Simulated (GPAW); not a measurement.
# HgS: equation of state with LDA

Crystal: HgS.

```
CELL_PARAMETERS angstrom
0.00000 2.92585 2.92585
2.92585 0.00000 2.92585
2.92585 2.92585 0.00000
ATOMIC_POSITIONS crystal
Hg 0.00000 0.00000 0.00000
S 0.75000 0.75000 0.75000
```

Measurements of this composition are mostly on another form, of space group No. 152.

```yaml
Program: GPAW 26.7.0
Task: equation of state
Functional: LDA
Potentials_or_basis: the program's PAW data sets (release 1.2.1) made for this functional
Cutoff: 600 eV
Basis: pw
k_mesh: 6 × 6 × 6
Occupations: fermi-dirac, width 0.05 eV
Spin: no spin polarisation
Maxiter: 150
Eos_scales: "[0.94, 0.96, 0.98, 1.0, 1.02, 1.04, 1.06]"
```

```yaml
Equilibrium_volume: 24.75 Å³/atom
Bulk_modulus: 66 GPa
Pressure_derivative_of_the_bulk_modulus: 4.9
```

Energy against volume, from the lowest point:
| volume (Å³/atom) | energy (meV/atom) |
| --- | --- |
| 23.544 | 13.11 |
| 24.045 | 4.07 |
| 24.546 | 0.00 |
| 25.047 | 0.34 |
| 25.548 | 4.61 |
| 26.049 | 12.38 |
| 26.550 | 23.19 |

It took 69 s on 1 thread of Arm Neoverse V1, with other jobs on the host, peak memory 0.22 GiB.

The run has no spin-orbit coupling, so splittings on Hg are missing. Zero-point motion and thermal expansion aren't in these numbers.
